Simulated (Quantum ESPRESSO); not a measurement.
# Grüneisen parameters and expansion of PbSe (Fm-3m), part 4 of 7

Which modes of PbSe drive its thermal expansion?

What experiment has found for this phase:
- heat capacity C_P per formula unit 50 J/mol/K near room temperature (given in “The role of ionized impurity scattering on the thermoelectric performances of rock salt AgPbmSnSe2+m”, 2016, arxiv:1604.03822)

Quantum ESPRESSO 7.5; DFT LDA, scalar-relativistic, plane waves, GBRV ultrasoft pseudopotentials.

So far. Step 3 (Finding the static equilibrium): After the last step pw.x solved the final cell once more on a basis chosen for it, which moves the energy without moving the atoms. Step 4 (Ground state at this cell): On a basis chosen for the relaxed cell the pressure is 0.016 GPa, small enough for phonons.

## (5) Forces on a displaced cell, k-mesh 6×6×6

One atom (for the harmonic constants) or a pair of atoms (for the cubic ones) is moved by a few hundredths of an ångström; the forces on all atoms give a column of force constants. The threshold is tight because the forces are small.

System of this step: PbSe. Symmetry: Imm2, No. 44, orthorhombic system. Conventional cell: a = 8.536 Å, b = 12.071 Å, c = 8.536 Å, α = 90.00°, β = 90.00°, γ = 90.00°. Pb has 6 Se at 3.02 Å nearest. Nearest to Pb lie 6 Se at 3.02 Å. Nearest to Pb lie 6 Se at 3.02 to 3.03 Å. Nearest to Pb lie 6 Se at 3.00 to 3.02 Å. Se has 6 Pb at 3.00 to 3.03 Å nearest. Nearest to Se lie 6 Pb at 3.02 Å. Farther neighbours and most contacts between anions are not listed.

Contents of disp-00002.in:

```
&control
   calculation = 'scf'
   prefix = 'x'
   outdir = './tmp'
   pseudo_dir = './pseudo'
   tprnfor = .true.
   disk_io = 'none'
/
&system
   ibrav = 0
   nat = 16
   ntyp = 2
   ecutwfc = 30.0
   ecutrho = 180.0
   occupations = 'smearing'
   smearing = 'gaussian'
   degauss = 0.002
/
&electrons
   conv_thr = 1.0d-11
   mixing_beta = 0.7
   electron_maxstep = 100
/
ATOMIC_SPECIES
 Pb    207.2000  Pb.upf
 Se     78.9710  Se.upf
CELL_PARAMETERS angstrom
     0.000000000    6.035628224    6.035628224
     6.035628224    0.000000000    6.035628224
     6.035628224    6.035628224    0.000000000
ATOMIC_POSITIONS crystal
 Pb     0.000000000   0.000000000   0.000000000
 Pb     0.500000000   0.000000000   0.000000000
 Pb     0.000000000   0.500000000   0.000000000
 Pb     0.500000000   0.500000000   0.000000000
 Pb     0.000000000   0.000000000   0.500000000
 Pb     0.500000000   0.000000000   0.500000000
 Pb     0.000000000   0.500000000   0.500000000
 Pb     0.500000000   0.500000000   0.500000000
 Se     0.252343109   0.250000000   0.250000000
 Se     0.750000000   0.250000000   0.250000000
 Se     0.250000000   0.750000000   0.250000000
 Se     0.750000000   0.750000000   0.250000000
 Se     0.250000000   0.250000000   0.750000000
 Se     0.750000000   0.250000000   0.750000000
 Se     0.250000000   0.750000000   0.750000000
 Se     0.750000000   0.750000000   0.750000000
K_POINTS automatic
 6 6 6 0 0 0
```

On the command line:

```console
> OMP_NUM_THREADS=1 mpirun -n 4 pw.x -nk 4 -in disp-00002.in > disp-00002.out
```

The program printed:

```text
[banner, memory and clock lines left out]
Program PWSCF v.7.5

     Message from routine setup:
     using ibrav=0 with symmetry is DISCOURAGED, use correct ibrav instead

     G-vector sticks info

     bravais-lattice index     =            0
     lattice parameter (alat)  =      16.1301  a.u.
     unit-cell volume          =    2967.5226 (a.u.)^3
     number of atoms/cell      =           16
     number of atomic types    =            2
     number of electrons       =       160.00
     number of Kohn-Sham states=           96
     kinetic-energy cutoff     =      30.0000  Ry
     charge density cutoff     =     180.0000  Ry
     scf convergence threshold =      1.0E-11
     mixing beta               =       0.7000
     number of iterations used =            8  plain     mixing
     Exchange-correlation= SLA  PZ   NOGX NOGC
                           (   1   1   0   0   0   0   0)

     celldm(1)=  16.130073  celldm(2)=   0.000000  celldm(3)=   0.000000
     celldm(4)=   0.000000  celldm(5)=   0.000000  celldm(6)=   0.000000

     crystal axes: (cart. coord. in units of alat)
               a(1) = (   0.000000   0.707107   0.707107 )
               a(2) = (   0.707107   0.000000   0.707107 )
               a(3) = (   0.707107   0.707107   0.000000 )

     reciprocal axes: (cart. coord. in units 2 pi/alat)
               b(1) = ( -0.707107  0.707107  0.707107 )
               b(2) = (  0.707107 -0.707107  0.707107 )
               b(3) = (  0.707107  0.707107 -0.707107 )

     PseudoPot. # 1 for Pb read from file:
     ./pseudo/Pb.upf
     Pseudo is Ultrasoft + core correction, Zval = 14.0
     Using radial grid of  899 points,  6 beta functions with:
                l(1) =   0
                l(2) =   0
                l(3) =   1
                l(4) =   1
                l(5) =   2
                l(6) =   2
     Q(r) pseudized with  6 coefficients,  rinner =    1.000   1.000   1.000
                                                       1.000   1.000

     PseudoPot. # 2 for Se read from file:
     ./pseudo/Se.upf
     Pseudo is Ultrasoft + core correction, Zval =  6.0
     Using radial grid of  877 points,  6 beta functions with:
                l(1) =   0
                l(2) =   0
                l(3) =   1
                l(4) =   1
                l(5) =   2
                l(6) =   2
     Q(r) pseudized with  8 coefficients,  rinner =    1.300   1.300   1.300
                                                       1.300   1.300

     atomic species   valence    mass     pseudopotential
     Pb               14.00   207.20000     Pb( 1.00)
     Se                6.00    78.97100     Se( 1.00)

      4 Sym. Ops. (no inversion) found ( 2 have fractional translation)

   Cartesian axes

     site n.     atom                  positions (alat units)
         1        Pb     tau(   1) = (   0.0000000   0.0000000   0.0000000  )
         2        Pb     tau(   2) = (   0.0000000   0.3535534   0.3535534  )
         3        Pb     tau(   3) = (   0.3535534   0.0000000   0.3535534  )
         4        Pb     tau(   4) = (   0.3535534   0.3535534   0.7071068  )
         5        Pb     tau(   5) = (   0.3535534   0.3535534   0.0000000  )
         6        Pb     tau(   6) = (   0.3535534   0.7071068   0.3535534  )
         7        Pb     tau(   7) = (   0.7071068   0.3535534   0.3535534  )
         8        Pb     tau(   8) = (   0.7071068   0.7071068   0.7071068  )
         9        Se     tau(   9) = (   0.3535534   0.3552102   0.3552102  )
        10        Se     tau(  10) = (   0.3535534   0.7071068   0.7071068  )
        11        Se     tau(  11) = (   0.7071068   0.3535534   0.7071068  )
        12        Se     tau(  12) = (   0.7071068   0.7071068   1.0606602  )
        13        Se     tau(  13) = (   0.7071068   0.7071068   0.3535534  )
        14        Se     tau(  14) = (   0.7071068   1.0606602   0.7071068  )
        15        Se     tau(  15) = (   1.0606602   0.7071068   0.7071068  )
        16        Se     tau(  16) = (   1.0606602   1.0606602   1.0606602  )

     number of k points=    46  Gaussian smearing, width (Ry)=  0.0020
                       cart. coord. in units 2pi/alat
        k(    1) = (   0.0000000   0.0000000   0.0000000), wk =   0.0092593
        k(    2) = (   0.1178511   0.1178511  -0.1178511), wk =   0.0370370
        k(    3) = (   0.2357023   0.2357023  -0.2357023), wk =   0.0370370
        k(    4) = (  -0.3535534  -0.3535534   0.3535534), wk =   0.0185185
        k(    5) = (   0.2357023   0.0000000  -0.0000000), wk =   0.0185185
        k(    6) = (   0.3535534   0.1178511  -0.1178511), wk =   0.0370370
        k(    7) = (  -0.2357023  -0.4714045   0.4714045), wk =   0.0370370
        k(    8) = (  -0.1178511  -0.3535534   0.3535534), wk =   0.0370370
        k(    9) = (   0.0000000  -0.2357023   0.2357023), wk =   0.0185185
        k(   10) = (   0.4714045   0.0000000  -0.0000000), wk =   0.0185185
        k(   11) = (  -0.1178511  -0.5892557   0.5892557), wk =   0.0370370
        k(   12) = (  -0.0000000  -0.4714045   0.4714045), wk =   0.0185185
        k(   13) = (  -0.7071068   0.0000000   0.0000000), wk =   0.0092593
        k(   14) = (  -0.2357023  -0.4714045   0.7071068), wk =   0.0740741
        k(   15) = (  -0.1178511  -0.3535534   0.5892557), wk =   0.0740741
        k(   16) = (  -0.7071068   0.2357023   0.0000000), wk =   0.0370370
[...]
k(   39) = (  -0.4714045  -0.2357023  -0.7071068), wk =   0.0740741
        k(   40) = (   0.7071068   0.4714045  -0.2357023), wk =   0.0370370
        k(   41) = (  -0.7071068   0.4714045   0.2357023), wk =   0.0370370
        k(   42) = (  -0.3535534  -0.1178511  -0.5892557), wk =   0.0370370
        k(   43) = (   0.3535534   0.1178511  -0.5892557), wk =   0.0370370
        k(   44) = (  -0.5892557   0.3535534   0.1178511), wk =   0.0740741
        k(   45) = (   0.2357023  -0.7071068   0.0000000), wk =   0.0370370
        k(   46) = (  -0.0000000  -0.2357023  -0.7071068), wk =   0.0370370

     Dense  grid:   121125 G-vectors     FFT dimensions: (  72,  72,  72)

     Smooth grid:    65955 G-vectors     FFT dimensions: (  60,  60,  60)

     Check: negative core charge=   -0.000003

     Initial potential from superposition of free atoms

     starting charge     159.9852, renormalised to     160.0000

     negative rho (up, down):  1.425E-01 0.000E+00
     Starting wfcs are  104 randomized atomic wfcs

     per-process dynamical memory:   259.5 Mb

     Self-consistent Calculation

     iteration #  1     ecut=    30.00 Ry     beta= 0.70
[...]
End of self-consistent calculation

          k = 0.0000 0.0000 0.0000 (  8291 PWs)   bands (ev):

    -8.4644  -8.4643  -8.4643  -8.3275  -8.3275  -8.3274  -8.3274  -8.3274
    -8.3273  -8.3273  -8.3273  -8.3172  -8.3172  -8.3171  -8.2973  -8.2972
    -8.2954  -8.2951  -8.2945  -8.2923  -8.2921  -8.2916  -8.2913  -8.2744
    -8.2744  -8.2743  -8.2553  -8.2552  -8.2551  -8.2550  -8.2550  -8.2549
    -8.2549  -8.2547  -8.2401  -8.2399  -8.2399  -8.2398  -8.2397  -8.2395
    -5.4913  -4.3136  -4.3133  -4.3133  -4.3132  -3.8691  -3.8690  -3.8689
    -0.6389  -0.6388  -0.6388  -0.6386   0.9214   0.9215   0.9216   2.1295
     3.1445   3.1445   3.1445   5.0069   5.0069   5.0070   5.0070   5.0070
     5.0071   6.4585   6.4586   6.4586   6.9187   6.9187   6.9187   6.9189
     6.9189   6.9189   6.9190   6.9190   8.5227   8.5230   8.5254   8.5254
     8.5657   8.5657   8.5680   8.5683  10.0239  10.0239  10.0239  10.0239
    10.0239  10.0240  10.0241  10.0243  11.9686  11.9687  11.9687  13.1963

          k = 0.1179 0.1179-0.1179 (  8225 PWs)   bands (ev):

    -8.4550  -8.4549  -8.4549  -8.3354  -8.3352  -8.3352  -8.3253  -8.3253
    -8.3236  -8.3235  -8.3235  -8.3145  -8.3144  -8.3143  -8.2991  -8.2990
    -8.2944  -8.2933  -8.2926  -8.2922  -8.2905  -8.2898  -8.2894  -8.2773
    -8.2772  -8.2772  -8.2593  -8.2592  -8.2591  -8.2578  -8.2577  -8.2544
[...]
k = 0.2357 0.2357-0.2357 (  8234 PWs)   bands (ev):

[...]
k =-0.3536-0.3536 0.3536 (  8242 PWs)   bands (ev):

[...]
k = 0.2357 0.0000-0.0000 (  8208 PWs)   bands (ev):

[...]
k = 0.3536 0.1179-0.1179 (  8227 PWs)   bands (ev):

[...]
k =-0.2357-0.4714 0.4714 (  8241 PWs)   bands (ev):

[...]
k =-0.1179-0.3536 0.3536 (  8230 PWs)   bands (ev):

[...]
k = 0.0000-0.2357 0.2357 (  8220 PWs)   bands (ev):

[...]
k = 0.4714 0.0000-0.0000 (  8240 PWs)   bands (ev):

[...]
k =-0.1179-0.5893 0.5893 (  8249 PWs)   bands (ev):

[...]
k =-0.0000-0.4714 0.4714 (  8216 PWs)   bands (ev):

[...]
k =-0.7071 0.0000 0.0000 (  8232 PWs)   bands (ev):

[...]
k =-0.2357-0.4714 0.7071 (  8245 PWs)   bands (ev):

[...]
k =-0.1179-0.3536 0.5893 (  8246 PWs)   bands (ev):

[...]
k =-0.7071 0.2357 0.0000 (  8234 PWs)   bands (ev):

[...]
k = 0.1179 0.1179 0.1179 (  8225 PWs)   bands (ev):

[...]
k = 0.2357 0.2357 0.2357 (  8234 PWs)   bands (ev):

[...]
k =-0.3536-0.3536-0.3536 (  8242 PWs)   bands (ev):

[...]
k =-0.0000 0.2357 0.0000 (  8208 PWs)   bands (ev):

[...]
k = 0.1179 0.3536 0.1179 (  8227 PWs)   bands (ev):

[...]
k =-0.1179-0.3536 0.1179 (  8227 PWs)   bands (ev):

[...]
k =-0.3536-0.1179-0.1179 (  8227 PWs)   bands (ev):

[...]
k =-0.4714-0.2357-0.4714 (  8241 PWs)   bands (ev):

[...]
k = 0.4714 0.2357-0.4714 (  8241 PWs)   bands (ev):

[...]
k = 0.2357 0.4714 0.4714 (  8241 PWs)   bands (ev):

[...]
k =-0.3536-0.1179-0.3536 (  8230 PWs)   bands (ev):

[...]
k = 0.3536 0.1179-0.3536 (  8230 PWs)   bands (ev):

[...]
k = 0.1179 0.3536 0.3536 (  8230 PWs)   bands (ev):

[...]
k =-0.2357-0.0000-0.2357 (  8220 PWs)   bands (ev):

[...]
k = 0.0000 0.2357 0.2357 (  8220 PWs)   bands (ev):

[...]
k =-0.0000 0.4714 0.0000 (  8240 PWs)   bands (ev):

[...]
k =-0.5893-0.1179-0.5893 (  8249 PWs)   bands (ev):

[...]
k = 0.5893 0.1179-0.5893 (  8249 PWs)   bands (ev):

[...]
k = 0.1179 0.5893 0.5893 (  8249 PWs)   bands (ev):

[...]
k =-0.4714-0.0000-0.4714 (  8216 PWs)   bands (ev):

[...]
k = 0.0000 0.4714 0.4714 (  8216 PWs)   bands (ev):

[...]
k =-0.0000-0.7071 0.0000 (  8232 PWs)   bands (ev):

[...]
k =-0.4714-0.2357-0.7071 (  8245 PWs)   bands (ev):

[...]
k = 0.7071 0.4714-0.2357 (  8245 PWs)   bands (ev):

[...]
k =-0.7071 0.4714 0.2357 (  8245 PWs)   bands (ev):

[...]
k =-0.3536-0.1179-0.5893 (  8246 PWs)   bands (ev):

[...]
k = 0.3536 0.1179-0.5893 (  8246 PWs)   bands (ev):

[...]
k =-0.5893 0.3536 0.1179 (  8246 PWs)   bands (ev):

[...]
k = 0.2357-0.7071 0.0000 (  8234 PWs)   bands (ev):

[...]
k =-0.0000-0.2357-0.7071 (  8234 PWs)   bands (ev):

[...]
-8.2659  -8.2654  -8.2654  -8.2652  -8.2550  -8.2543  -8.2441  -8.2440
    -4.7685  -4.7624  -4.6048  -4.6048  -4.1032  -4.1032  -3.9100  -3.9093
    -0.0837  -0.0835   0.0761   0.0771   0.3130   0.3131   0.7288   0.7374
     4.0354   4.0404   4.3056   4.3057   4.4556   4.4609   5.1559   5.1559
     5.5285   5.5334   5.6795   5.6797   6.0461   6.0503   6.5980   6.5980
     6.8928   6.9039   7.5314   7.5315   7.5954   7.5955   7.6305   7.6320
     9.9194   9.9197   9.9634   9.9638  10.1209  10.1241  10.6148  10.6304
    10.9631  10.9631  11.7678  11.7681  12.3326  12.3375  12.6581  12.6696

     the Fermi energy is     8.5455 ev

!    total energy              =   -1658.35295200 Ry
     estimated scf accuracy    <          2.3E-12 Ry
     smearing contrib. (-TS)   =      -0.00002253 Ry
     internal energy E=F+TS    =   -1658.35292947 Ry

     The total energy is F=E-TS. E is the sum of the following terms:
     one-electron contribution =    -299.73338464 Ry
     hartree contribution      =     255.37594810 Ry
     xc contribution           =    -739.51190506 Ry
     ewald contribution        =    -874.48358787 Ry

     convergence has been achieved in  15 iterations

     negative rho (up, down):  1.395E-01 0.000E+00

     Forces acting on atoms (cartesian axes, Ry/au):

     atom    1 type  1   force =     0.00000099   -0.00007397   -0.00007397
     atom    2 type  1   force =     0.00000005   -0.00000744   -0.00000744
     atom    3 type  1   force =    -0.00000000    0.00016784   -0.00000664
     atom    4 type  1   force =    -0.00000000   -0.00000878    0.00021895
     atom    5 type  1   force =     0.00000000   -0.00000664    0.00016784
     atom    6 type  1   force =    -0.00000000    0.00021895   -0.00000878
     atom    7 type  1   force =    -0.00000005   -0.00000744   -0.00000744
     atom    8 type  1   force =    -0.00000099   -0.00007397   -0.00007397
     atom    9 type  2   force =    -0.00000000   -0.00186734   -0.00186734
     atom   10 type  2   force =    -0.00000000    0.00022209    0.00022209
     atom   11 type  2   force =     0.00013025    0.00011245    0.00009162
     atom   12 type  2   force =    -0.00013025    0.00009162    0.00011245
     atom   13 type  2   force =     0.00013025    0.00009162    0.00011245
     atom   14 type  2   force =    -0.00013025    0.00011245    0.00009162
     atom   15 type  2   force =    -0.00000000   -0.00003855   -0.00003855
     atom   16 type  2   force =    -0.00000000    0.00106710    0.00106710

     Total force =     0.003111     Total SCF correction =     0.000005
     Message from routine punch:
     Nothing written, as per user request (disk_io='none')
```

Elapsed: 8.5 min, on 4 MPI ranks of Arm Neoverse V2, shared host; 34 min of CPU time.

This step gave:

- gap on the k-mesh: 0.04030 eV

## (6) Forces on a displaced cell, k-mesh 6×6×6 (run 2)

One atom (for the harmonic constants) or a pair of atoms (for the cubic ones) is moved by a few hundredths of an ångström; the forces on all atoms give a column of force constants. The threshold is tight because the forces are small.

disp-00001.in, as its differences from disp-00002.in of step 5:

```diff
@@ -31,3 +31,3 @@
 ATOMIC_POSITIONS crystal
- Pb     0.000000000   0.000000000   0.000000000
+ Pb     0.002343109   0.000000000   0.000000000
  Pb     0.500000000   0.000000000   0.000000000
@@ -39,3 +39,3 @@
  Pb     0.500000000   0.500000000   0.500000000
- Se     0.252343109   0.250000000   0.250000000
+ Se     0.250000000   0.250000000   0.250000000
  Se     0.750000000   0.250000000   0.250000000
```

On the command line:

```console
> OMP_NUM_THREADS=1 mpirun -n 4 pw.x -nk 4 -in disp-00001.in > disp-00001.out
```

The program printed:

```text
[banner, memory and clock lines left out]
Program PWSCF v.7.5

     Message from routine setup:
     using ibrav=0 with symmetry is DISCOURAGED, use correct ibrav instead

     G-vector sticks info

     bravais-lattice index     =            0
     lattice parameter (alat)  =      16.1301  a.u.
     unit-cell volume          =    2967.5226 (a.u.)^3
     number of atoms/cell      =           16
     number of atomic types    =            2
[...]
atom    2 type  1   force =    -0.00000000    0.00063012    0.00063012
     atom    3 type  1   force =     0.00050174    0.00002202    0.00012813
[...]
atom   15 type  2   force =     0.00000331   -0.00000961   -0.00000961
     atom   16 type  2   force =     0.00000030   -0.00007347   -0.00007347

     Total force =     0.002955     Total SCF correction =     0.000010
     Message from routine punch:
     Nothing written, as per user request (disk_io='none')
[key lines of the parts left out:]
!    total energy              =   -1658.35295867 Ry
the Fermi energy is     8.5455 ev
convergence has been achieved in  15 iterations
```

It took 8.8 min on 4 MPI ranks.

(Part 4 of 7 ends here.)

[Logs are printed without paths, hosts, clocks, repeated set-up lines and the standing remarks that a program may print on its own settings, such as how far it seeks lower states.]

[Hosts, paths, dates, database ids (printed as entryN), source tags and the programs' standing remarks are cut or masked in the printed files.]

[A step with changed settings may run another functional than the one named; its input shows which.]

[Of the runs on displaced cells, only some may be shown.]
